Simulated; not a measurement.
How settings move the results for LaSb

```yaml
crystal:
  lattice:
    - [0.00000, 3.24500, 3.24500]
    - [3.24500, 0.00000, 3.24500]
    - [3.24500, 3.24500, 0.00000]
  atoms:
    - { symbol: La, position: [0.00000, 0.00000, 0.00000] }
    - { symbol: Sb, position: [0.50000, 0.50000, 0.50000] }
```

Atom numbers follow the list: La1, Sb2.

The cell is COD entry 1537613, as deposited and not checked against the literature; nothing was relaxed.

Spin–orbit coupling is left out, though it moves levels of the heavy atoms by tenths of an eV or more.

Computed with DFT, PBE, all-electron LAPW, scalar-relativistic.

Numerical set-up: a Γ-centred 10×10×10 k mesh, Fermi–Dirac smearing of 0.05 eV, basis error target 1 meV/atom, no spin polarisation. One setting is then changed at a time.

```
LAPW cutoff (eV)  free energy less the base's (meV/atom)  P (GPa)
      163 (base)                                     0.0     1.52
              90                                       ?        ?
             180                                    -0.2     1.52
             220                                    -0.3     1.52
             260                                    -0.3     1.52
```

Task: What belongs in the row "90", column "P (GPa)"?

Result: 1.64.

Task: Fill in "free energy less the base's (meV/atom)" for the row "90".

Result: 18.8.

Time and hardware: 5 timed runs behind this (inputs of 2 atoms) took 9 to 22 s of wall time each (median 16 s), on one thread of Arm Neoverse V2 (where recorded). Some hosts were shared with other jobs. The program was a development build.
